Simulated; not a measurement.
Space group Pm-3m (No. 221). a = 3.005 Å, b = 3.005 Å, c = 3.005 Å, α = 90.00°, β = 90.00°, γ = 90.00°
| atom | site | symmetry | x | y | z |
| --- | --- | --- | --- | --- | --- |
| V | 1b | m-3m | 0.5000 | 0.5000 | 0.5000 |
| Ru | 1a | m-3m | 0.0000 | 0.0000 | 0.0000 |

Equation of state of this VRu structure (not necessarily the ground state), with shape and atoms relaxed at each volume where symmetry leaves them free. It has no gap at any of these volumes. Method: DFT PBE, scalar-relativistic, plane waves, PAW.

Plane waves to 420 eV, a k mesh through Γ of 14×14×14 on the computed 2-atom cell and Gaussian smearing (0.10 eV); no spin polarisation.

```json
{"V (Å³/atom)": "11.935", "E − E(largest V) (meV/atom)": "102.18", "P (GPa)": "42.54"}
{"V (Å³/atom)": "12.342", "E − E(largest V) (meV/atom)": "11.77", "P (GPa)": "29.15"}
{"V (Å³/atom)": "12.748", "E − E(largest V) (meV/atom)": "-47.28", "P (GPa)": "17.80"}
{"V (Å³/atom)": "13.155", "E − E(largest V) (meV/atom)": "-79.73", "P (GPa)": "8.18"}
{"V (Å³/atom)": "13.562", "E − E(largest V) (meV/atom)": "-89.62", "P (GPa)": "0.01"}
{"V (Å³/atom)": "13.969", "E − E(largest V) (meV/atom)": "-80.39", "P (GPa)": "-6.92"}
{"V (Å³/atom)": "14.376", "E − E(largest V) (meV/atom)": "-54.94", "P (GPa)": "-12.79"}
{"V (Å³/atom)": "14.918", "E − E(largest V) (meV/atom)": "0.00", "P (GPa)": "-19.23"}
```

Problem. Fit a third-order Birch–Murnaghan equation to E(V).

Solution. V0 = 13.56 Å³/atom, B0 = 251 GPa, B0' = 4.5.

Cost: 8 runs of about 2.4 core-minutes in all, on Arm Neoverse V2 (shared hosts).